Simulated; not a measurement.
# Li2S (Fm-3m): a single-point run

Aim: a sound single-point run of Li2S (Fm-3m). The structure is shown as the input types it.

Computed with an electronic-structure code (DFT PBE, scalar-relativistic, plane waves, PAW, unless a step's input says otherwise).

### 1 The structure to begin with

Symmetry: Fm-3m, No. 225, cubic system. The conventional cell has a = 10.782 Å, b = 10.782 Å, c = 10.782 Å, α = 90.00°, β = 90.00°, γ = 90.00°.

Structure file:

```
CELL_PARAMETERS angstrom
0.00000 5.39115 5.39115
5.39115 0.00000 5.39115
5.39115 5.39115 0.00000
ATOMIC_POSITIONS crystal
Li 0.25000 0.25000 0.25000
Li 0.75000 0.75000 0.75000
S 0.00000 0.00000 0.00000
```

### 2 The run

File input.yaml:

```yaml
crystal:
  lattice:
    - [0.0, 5.39114832, 5.39114832]
    - [5.39114832, 0.0, 5.39114832]
    - [5.39114832, 5.39114832, 0.0]
  atoms:
    - { symbol: Li, position: [0.25, 0.25, 0.25] }
    - { symbol: Li, position: [0.75, 0.75, 0.75] }
    - { symbol: S, position: [0.0, 0.0, 0.0] }
basis:
  ecutwfc: 420
  ecutrho_ratio: 4
kpoints:
  mp_grid: { grid: [10, 10, 10] }
hamiltonian:
  xc: pbe
scf:
  occupations: { method: gaussian, width: 0.05 }
  max_iter: 50
output:
  forces: true
  stress: true
```

The run is started by

```
> dft run input.yaml --threads 4 --pin off --max-ram 7168MiB --backend cpu --events-out ev --progress --plain --runs-dir out
```

What happens when this is run?

This run ends as converged. That alone doesn't make the input a sound one.

The structure is inflated by the factor 1.89 between bohr and ångström. The shortest distance in the input is 4.67 Å, between atoms 1 (Li) and 3 (S).

Remedy: divide the lengths by 1.8897.

Timing: of two timed runs behind this (inputs of 3 atoms), the shorter needed 0.28 s of wall time and the longer 1.2 s, on 4 threads of AMD EPYC 9R45 (Zen 5). For example: PBE single point, 0.28 s. The hosts were shared, and the program was a development build.
